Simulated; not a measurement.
# Two runs on NiTe₂

Structure from Materials Project entry mp-2578 (possibly hypothetical), not relaxed further.

First run: DFT, r2SCAN, PAW with the program's default frozen-core files, scalar-relativistic.

Command: `dft run input.yaml --threads 1 --pin off --max-ram 4096MiB --backend cpu --events-out ev --progress --plain --runs-dir out` The run took 82 s on 1 thread of Arm Neoverse V1, with other jobs on the host.

```yaml
crystal:
  lattice:
    - [3.8674147845, 0.0, 0.0]
    - [-1.9337073922, 3.3492794503, 0.0]
    - [0.0, 0.0, 5.36184831]
  atoms:
    - { symbol: Ni, position: [0.0, 0.0, 0.0] }
    - { symbol: Te, position: [0.3333333333, 0.6666666667, 0.24191675] }
    - { symbol: Te, position: [0.6666666667, 0.3333333333, 0.75808325] }
kpoints:
  mp_grid: { grid: [12, 12, 8] }
  band_path:
    path:
      - [0.0, 0.0, 0.0]
      - [0.5, 0.0, 0.0]
      - [0.3333333333, 0.3333333333, 0.0]
      - [0.0, 0.0, 0.0]
      - [0.0, 0.0, 0.5]
      - [0.5, 0.0, 0.5]
      - [0.3333333333, 0.3333333333, 0.5]
      - [0.0, 0.0, 0.5]
      - [0.5, 0.0, 0.5]
    npoints: 14
scf:
  occupations: { method: fermi_dirac, width: 0.03 }
hamiltonian:
  xc: r2scan
  pseudopotentials: { kind: paw }
output:
  forces: true
  stress: true
  eigenvalues: true
  efg: { contact_densities: true }
  populations: true
  bader: true
  dos: { projected: true, de: 0.2, e_range: [-14, 8] }
  write_density: true
  write_potential: true
  elf: true
  volumetric_format: npy
```

Result: converged; pressure 0.14 GPa; largest force 0.008 eV/Å; no gap on the k mesh; 9 SCF iterations.

Spin polarisation is left out, and whether a magnetic state lies lower isn't shown here.

Spin–orbit coupling is left out, though it moves levels of the heavy atoms by tenths of an eV or more.

The input is then changed:

```diff
@@ -9,5 +9,5 @@
     - { symbol: Te, position: [0.6666666667, 0.3333333333, 0.75808325] }
 kpoints:
-  mp_grid: { grid: [12, 12, 8] }
+  mp_grid: { grid: [12, 12, 8], shift: [0.5, 0.5, 0.5] }
   band_path:
     path:
@@ -33,9 +33,5 @@
   efg: { contact_densities: true }
   populations: true
-  bader: true
-  dos: { projected: true, de: 0.2, e_range: [-14, 8] }
-  write_density: true
-  write_potential: true
-  elf: true
-  volumetric_format: npy
+basis:
+  ecutwfc: "40.4 Ry"
```

Task: What does the second run give?

Result: It converged; energy at zero smearing -1.5 meV/atom from the first run; pressure 0.13 GPa; largest force 0.010 eV/Å; no gap on the k mesh; 8 SCF iterations.
